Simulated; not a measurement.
input.yaml

```yaml
crystal:
  lattice:
    - [8.3347933405, 0.0, 0.0]
    - [0.0, 11.7871777817, 0.0]
    - [0.0, 0.0, 29.2128950054]
  atoms:
    - { symbol: In, position: [0.25, 0.75, 0.2738516671] }
    - { symbol: In, position: [0.25, 0.25, 0.2738516671] }
    - { symbol: In, position: [0.75, 0.75, 0.2738516671] }
    - { symbol: In, position: [0.75, 0.25, 0.2738516671] }
    - { symbol: P, position: [0.5, 0.125, 0.2738516671] }
    - { symbol: P, position: [0.5, 0.625, 0.2738516671] }
    - { symbol: P, position: [0.0, 0.125, 0.2738516671] }
    - { symbol: P, position: [0.0, 0.625, 0.2738516671] }
    - { symbol: In, position: [0.5, 0.5, 0.3451797] }
    - { symbol: In, position: [0.5, 0.0, 0.3451797] }
    - { symbol: In, position: [0.0, 0.5, 0.3451797] }
    - { symbol: In, position: [0.0, 0.0, 0.3451797] }
    - { symbol: P, position: [0.75, 0.875, 0.3451797] }
    - { symbol: P, position: [0.75, 0.375, 0.3451797] }
    - { symbol: P, position: [0.25, 0.875, 0.3451797] }
    - { symbol: P, position: [0.25, 0.375, 0.3451797] }
    - { symbol: In, position: [0.7497056532, 0.2519542528, 0.4201036571] }
    - { symbol: In, position: [0.7498047828, 0.7515843028, 0.4199820253] }
    - { symbol: In, position: [0.2496535081, 0.2516370057, 0.4199704308] }
    - { symbol: In, position: [0.2499256036, 0.7515724486, 0.4200024876] }
    - { symbol: P, position: [-0.0001549253, 0.6272272847, 0.4172530747] }
    - { symbol: P, position: [-0.0004159027, 0.127564177, 0.4168737532] }
    - { symbol: P, position: [0.4998339381, 0.6278397646, 0.4164848448] }
    - { symbol: P, position: [0.4998439714, 0.1274442671, 0.4170705514] }
    - { symbol: In, position: [-0.0002503663, -0.0302878583, 0.4746203596] }
    - { symbol: In, position: [-0.0003453279, 0.4682724733, 0.4747849067] }
    - { symbol: In, position: [0.4999428312, -0.030788759, 0.4747896925] }
    - { symbol: In, position: [0.499324589, 0.4732028579, 0.4757313406] }
    - { symbol: P, position: [0.2502781416, 0.3608121776, 0.4959548498] }
    - { symbol: P, position: [0.2495114856, 0.8613805059, 0.4963127056] }
    - { symbol: P, position: [0.7486676385, 0.3613628506, 0.4961309348] }
    - { symbol: P, position: [0.7501915054, 0.8611789133, 0.4963519089] }
    - { symbol: Cd, position: [0.5291204131, 0.552909598, 0.6314549869] }
    - { symbol: C, position: [0.5548229486, 0.4885189881, 0.6987567501] }
    - { symbol: H, position: [0.4909548495, 0.5421925219, 0.7234380232] }
    - { symbol: H, position: [0.5048075241, 0.4024872627, 0.7003222541] }
    - { symbol: H, position: [0.681875012, 0.4848924884, 0.7084560945] }
    - { symbol: C, position: [0.5018229584, 0.611672706, 0.5630192649] }
    - { symbol: H, position: [0.6129221478, 0.5905205623, 0.5445912899] }
    - { symbol: H, position: [0.3970585107, 0.5661058517, 0.5492411297] }
    - { symbol: H, position: [0.4799042379, 0.7028097226, 0.559261725] }
basis:
  ecutwfc: 420
kpoints:
  mp_grid: { grid: [2, 2, 1] }
hamiltonian:
  xc: pbe
  dispersion: d3bj
scf:
  occupations: { method: gaussian, width: 0.05 }
output:
  forces: true
  eigenvalues: true
  write_density: true
  volumetric_format: npy
efield:
  axis: 3
  dipole_correction: true
  ramp_width: 0.04
```

Run as
```bash
dft run input.yaml --threads 4 --pin off --max-ram 10240MiB --backend cpu --events-out ev --progress --plain --runs-dir out
```

These are results of DFT PBE+D3(BJ), scalar-relativistic, plane waves, PAW, not measurements.

From the run's log, abridged:

```
Pseudopotentials: kind: paw
Pseudopotential: In, paw, valence charge 13, recommended cutoff 420 eV (normal)
Pseudopotential: P, paw, valence charge 5, recommended cutoff 420 eV (normal)
Pseudopotential: Cd, paw, valence charge 20, recommended cutoff 420 eV (normal)
Pseudopotential: C, paw, valence charge 4, recommended cutoff 420 eV (normal)
Pseudopotential: H, paw, valence charge 1, recommended cutoff 420 eV (normal)
Functional definition: PBE
Crystal: 41 atoms, lattice volume = 2869.983 Å³
Basis set: ecut = 420 eV, 56033 PW (Γ), exchange–correlation on 120×160×400 points (8 copies of the dense FFT grid, shifted against one another)
Bands: 202, of which v1, the nominal top of the filled ones, is band 161 counted from 1 (160 counted from 0)
Symmetry: 1 space group operations
Space group: P1 (ITA 1), of the structure as read, at distance tolerance 1.4e-4 Å
k-points: 4
Initial density: superposition of atomic densities (neutral atoms: chi_scale 0, normalization atom), corrected by the library's trained network
Initial wavefunctions: pseudopotential atomic-orbital guess
Functional: x = pbe(κ = 0.804, μ = 0.21951497), c = pbe(β = 0.06672455)
SCF iter   1: F=—  HF=-110513.497476 eV  |F-HF|=—  |Δ(HF+E_count)|=         —  Δρ=1.82e-3  dr2=3.43e-1  ethr=1.77e-3  p=0.027 e·Å  D=1.71e-3 V/Å  ΔV_dip=-0.05 eV  dr2_dipole=1.84e-2  V_vac-E_F(+/−)=4.42/4.47 eV  ⟨swp⟩=8.5  Hψ=3722  notcnv=0  defer=73
efield: sawtooth ramp at fractional position 0.9786 (placed from the atoms, in the widest stretch of the axis that holds none; the zero of the levels goes with the place), width 0.0400; the density the first Hamiltonian is built on has a dipole p = 0.027 e·Å; the dipole correction subtracts the counter field D = 1.71e-3 V/Å, which shifts the + side's vacuum level by -0.05 eV against the − side's; the planar-averaged density in the ramp window peaks in size at 4.6e-6 e/Å³
SCF iter   2: F=—  HF=-110513.507871 eV  |F-HF|=—  |Δ(HF+E_count)|=   1.04e-2  Δρ=1.34e-3  dr2=4.10e-1  ethr=1.06e-4  p=-0.149 e·Å  D=-9.42e-3 V/Å  ΔV_dip=0.28 eV  dr2_dipole=1.15e-1  V_vac-E_F(+/−)=4.66/4.38 eV  ⟨swp⟩=4.0  Hψ=1897  notcnv=0  defer=148
SCF iter   3: F=—  HF=-110513.475964 eV  |F-HF|=—  |Δ(HF+E_count)|=   3.19e-2  Δρ=7.09e-4  dr2=1.66e-1  ethr=1.06e-4  p=0.137 e·Å  D=8.64e-3 V/Å  ΔV_dip=-0.25 eV  dr2_dipole=5.04e-2  V_vac-E_F(+/−)=4.27/4.52 eV  ⟨swp⟩=2.0  Hψ=871  notcnv=0  defer=148
SCF iter   4: F=—  HF=-110513.461866 eV  |F-HF|=—  |Δ(HF+E_count)|=   1.41e-2  Δρ=3.67e-4  dr2=1.24e-2  ethr=5.16e-5  p=0.047 e·Å  D=2.99e-3 V/Å  ΔV_dip=-0.09 eV  dr2_dipole=5.87e-5  V_vac-E_F(+/−)=4.34/4.43 eV  ⟨swp⟩=1.2  Hψ=934  notcnv=0  defer=147
SCF iter   5: F=—  HF=-110513.462398 eV  |F-HF|=—  |Δ(HF+E_count)|=   5.32e-4  Δρ=1.60e-4  dr2=1.22e-3  ethr=3.85e-6  p=0.060 e·Å  D=3.79e-3 V/Å  ΔV_dip=-0.11 eV  dr2_dipole=1.27e-5  V_vac-E_F(+/−)=4.33/4.44 eV  ⟨swp⟩=2.0  Hψ=842  notcnv=0  defer=147
SCF iter   6: F=—  HF=-110513.463149 eV  |F-HF|=—  |Δ(HF+E_count)|=   7.51e-4  Δρ=5.22e-5  dr2=1.04e-4  ethr=3.79e-7  p=0.067 e·Å  D=4.22e-3 V/Å  ΔV_dip=-0.12 eV  dr2_dipole=1.12e-6  V_vac-E_F(+/−)=4.31/4.43 eV  ⟨swp⟩=2.0  Hψ=967  notcnv=0  defer=147
SCF iter   7: F=—  HF=-110513.463224 eV  |F-HF|=—  |Δ(HF+E_count)|=   7.44e-5  Δρ=1.99e-5  dr2=1.48e-5  ethr=3.22e-8  p=0.069 e·Å  D=4.38e-3 V/Å  ΔV_dip=-0.13 eV  dr2_dipole=9.09e-8  V_vac-E_F(+/−)=4.30/4.43 eV  ⟨swp⟩=2.0  Hψ=1003  notcnv=0  defer=147
SCF iter   8: F=—  HF=-110513.462602 eV  |F-HF|=—  |Δ(HF+E_count)|=   6.22e-4  Δρ=6.98e-6  dr2=4.87e-6  ethr=4.60e-9  p=0.069 e·Å  D=4.38e-3 V/Å  ΔV_dip=-0.13 eV  dr2_dipole=5.12e-9  V_vac-E_F(+/−)=4.30/4.43 eV  ⟨swp⟩=2.8  Hψ=1127  notcnv=0  defer=147
SCF iter   9: F=—  HF=-110513.462602 eV  |F-HF|=—  |Δ(HF+E_count)|=   6.15e-7  Δρ=3.07e-6  dr2=6.17e-7  ethr=1.51e-9  p=0.069 e·Å  D=4.37e-3 V/Å  ΔV_dip=-0.13 eV  dr2_dipole=3.91e-11  V_vac-E_F(+/−)=4.30/4.43 eV  ⟨swp⟩=2.2  Hψ=877  notcnv=0  defer=147
SCF iter  10: F=—  HF=-110513.462603 eV  |F-HF|=—  |Δ(HF+E_count)|=   4.78e-7  Δρ=1.35e-6  dr2=1.32e-7  ethr=1.92e-10  p=0.069 e·Å  D=4.37e-3 V/Å  ΔV_dip=-0.13 eV  dr2_dipole=2.12e-11  V_vac-E_F(+/−)=4.30/4.43 eV  ⟨swp⟩=3.0  Hψ=1078  notcnv=0  defer=147
SCF iter  11: F=-110513.462603 eV  HF=-110513.462603 eV  |F-HF|=7.81e-9  |Δ(HF+E_count)|=   1.19e-7  Δρ=5.90e-7  dr2=2.37e-8  ethr=3.11e-11  p=0.069 e·Å  D=4.37e-3 V/Å  ΔV_dip=-0.13 eV  dr2_dipole=2.13e-9  V_vac-E_F(+/−)=4.30/4.43 eV  ⟨swp⟩=20.5  Hψ=5158  notcnv=0
SCF 1 converged in 11 iterations: F = -110513.462603 eV  dr2 = 2.37e-8
SCF converged after 11 iterations
Free energy (F): -110513.462603 eV
Harris-Foulkes:  -110513.462603 eV  (|F-HF|=7.81e-9)
Internal energy: -110513.462603 eV  (E = F + TS)
E sigma→0 (E₀):  -110513.462603 eV
Fermi energy:    -0.839105 eV
Dipole field:    D = 0.004355 V/Å  (p = 0.069079 e·Å, saw-weighted, corrected)
Work function:   Φ+ = 4.3039 eV   Φ− = 4.4311 eV
Levels:          The Fermi level and band energies are counted from a zero that moves with the ramp; work functions are not
--- Per-component energies (eV) ---
  E_band       = -3944.574829
  E_kinetic    = 5751.245552
  E_local      = -224467.131840  (includes V_loc(G=0)·N_el)
  E_nonlocal   = 6515.267416
  E_hartree    = 108366.757457
  E_xc         = -4737.674812
  E_vxc        = -2946.435506  (∫ρ·V_xc dr)
  E_paw        = -79875.400016  (= ΣΔE_a)
  E_vpaw       = -5534.822627  (= ΣTr[D̂ρ^β])
  E_aug_tail   = -0.007692  (compensation charges beyond the density's cutoff)
  E_efield     = 0.000150  (sawtooth field / dipole correction)
  E_vefield    = 3.782956  (∫n·V_field dr)
  E_ewald      = 77940.960083
  E_disp       = -7.478901  (pairwise vdW)
  E_smearing   =  0.000000  (= −TS)
--- Forces (eV/Å), atoms counted from 1 ---
  atom   1  In     0.01488394    -0.97918310     1.07440340
  atom   2  In    -0.00248865    -0.96482628     1.07625322
  atom   3  In    -0.01519712    -0.97941927     1.07554941
  atom   4  In     0.00222811    -0.96606438     1.07651720
  atom   5  P     -0.00028428     0.24680619    -1.11985312
  atom   6  P     -0.00051092     0.25815892    -1.15118837
  atom   7  P      0.00016293     0.24986895    -1.12698668
  atom   8  P     -0.00007033     0.24730055    -1.11836944
  atom   9  In     0.00073037     0.36788840     0.05839114
  atom  10  In     0.00116535     0.36681964     0.07561182
  atom  11  In    -0.00048122     0.37857379     0.08001110
  atom  12  In    -0.00202384     0.36146304     0.06682202
  atom  13  P      0.00525894     0.35387533    -0.02170303
  atom  14  P     -0.00353060     0.35179757    -0.02030473
  atom  15  P     -0.00806106     0.35518480    -0.01845158
  atom  16  P      0.00125753     0.35191659    -0.02707863
  atom  17  In    -0.00270886    -0.00182986     0.00082603
  atom  18  In    -0.00249472     0.00302941     0.00210524
  atom  19  In     0.00306409    -0.00349093    -0.00138297
  atom  20  In     0.00185528     0.00329256     0.00135154
  atom  21  P      0.00096399     0.00028162     0.00095795
  atom  22  P     -0.00031877    -0.00097477    -0.00041171
  atom  23  P     -0.00082554     0.00008362     0.00485714
  atom  24  P      0.00032989     0.00039416    -0.00126674
  atom  25  In    -0.00036680    -0.00260841     0.00007555
  atom  26  In    -0.00072256     0.00383240     0.00486004
  atom  27  In    -0.00021310    -0.00395403    -0.00429960
  atom  28  In    -0.00002271     0.01523823     0.00623851
  atom  29  P     -0.00404731    -0.00322779    -0.00353070
  atom  30  P      0.00411435    -0.00583025     0.00555536
  atom  31  P      0.00264625    -0.00495716    -0.00272394
  atom  32  P     -0.00283124    -0.00482313     0.00427228
  atom  33  Cd     0.02244873     0.01746474     0.01674574
  atom  34  C     -0.00867892     0.00227893    -0.00396081
  atom  35  H      0.00040821     0.00094269    -0.00541985
  atom  36  H      0.00291495     0.00057554     0.01498759
  atom  37  H      0.00089223     0.00431965    -0.00724330
  atom  38  C     -0.01998492    -0.00359507    -0.00799416
  atom  39  H      0.03624710    -0.02118824    -0.00180885
  atom  40  H     -0.02137645    -0.02760673    -0.01255290
  atom  41  H     -0.00433258     0.03215037     0.01024266
--- Band table (eV) ---
  k-point 0: bands = ["-103.1367", "-64.2353", "-64.2338", "-64.0948", "-15.6057", "-15.5948", "-15.5722", "-15.5433", "-15.5382", "-15.5313", "-15.5122", "-15.5076", "-15.5016", "-15.5006", "-15.4955", "-15.4935", "-15.4900", "-15.4879", "-15.4817", "-15.4734", "-15.4696", "-15.4515", "-15.4411", "-15.4355", "-15.4348", "-15.4313", "-15.4240", "-15.4150", "-15.4096", "-15.4095", "-15.4054", "-15.4040", "-15.3920", "-15.3838", "-15.3798", "-15.3742", "-15.3655", "-15.3597", "-15.3520", "-15.3498", "-15.3402", "-15.3394", "-15.3199", "-15.3170", "-15.3159", "-15.3126", "-15.3091", "-15.3041", "-15.3011", "-15.2979", "-15.2823", "-15.2803", "-15.2797", "-15.2792", "-15.2775", "-15.2755", "-15. ...
  k-point 1: bands = ["-103.1367", "-64.2353", "-64.2338", "-64.0948", "-15.6021", "-15.5879", "-15.5827", "-15.5520", "-15.5369", "-15.5211", "-15.5127", "-15.5122", "-15.5026", "-15.5010", "-15.4981", "-15.4932", "-15.4896", "-15.4882", "-15.4785", "-15.4745", "-15.4715", "-15.4453", "-15.4354", "-15.4344", "-15.4313", "-15.4298", "-15.4249", "-15.4212", "-15.4147", "-15.4096", "-15.4058", "-15.4049", "-15.3958", "-15.3827", "-15.3815", "-15.3720", "-15.3627", "-15.3584", "-15.3513", "-15.3460", "-15.3426", "-15.3388", "-15.3223", "-15.3184", "-15.3140", "-15.3134", "-15.3095", "-15.3061", "-15.3015", "-15.2963", "-15.2814", "-15.2806", "-15.2802", "-15.2796", "-15.2757", "-15.2750", "-15. ...
  k-point 2: bands = ["-103.1367", "-64.2353", "-64.2338", "-64.0948", "-15.5937", "-15.5888", "-15.5781", "-15.5452", "-15.5226", "-15.5221", "-15.5100", "-15.5088", "-15.5018", "-15.5006", "-15.4939", "-15.4909", "-15.4777", "-15.4777", "-15.4732", "-15.4722", "-15.4595", "-15.4585", "-15.4394", "-15.4346", "-15.4312", "-15.4299", "-15.4270", "-15.4268", "-15.4205", "-15.4199", "-15.4157", "-15.4028", "-15.3977", "-15.3838", "-15.3804", "-15.3644", "-15.3616", "-15.3565", "-15.3557", "-15.3467", "-15.3326", "-15.3265", "-15.3230", "-15.3141", "-15.3116", "-15.3078", "-15.3076", "-15.2997", "-15.2996", "-15.2954", "-15.2933", "-15.2923", "-15.2886", "-15.2884", "-15.2844", "-15.2819", "-15. ...
  k-point 3: bands = ["-103.1367", "-64.2353", "-64.2338", "-64.0948", "-15.5937", "-15.5887", "-15.5781", "-15.5449", "-15.5225", "-15.5207", "-15.5079", "-15.5056", "-15.5041", "-15.5033", "-15.4971", "-15.4936", "-15.4769", "-15.4769", "-15.4733", "-15.4721", "-15.4582", "-15.4575", "-15.4393", "-15.4339", "-15.4318", "-15.4314", "-15.4288", "-15.4250", "-15.4223", "-15.4216", "-15.4178", "-15.3964", "-15.3959", "-15.3847", "-15.3812", "-15.3622", "-15.3602", "-15.3563", "-15.3551", "-15.3449", "-15.3348", "-15.3304", "-15.3241", "-15.3127", "-15.3093", "-15.3070", "-15.3069", "-15.3022", "-15.3019", "-15.2962", "-15.2938", "-15.2929", "-15.2874", "-15.2873", "-15.2854", "-15.2832", "-15. ...
```

Self-consistency was reached.

Time: 100 s on 4 threads of AMD EPYC 7R43 64-Core Processor (Zen 3), on a shared host, peak memory 6.6 GiB.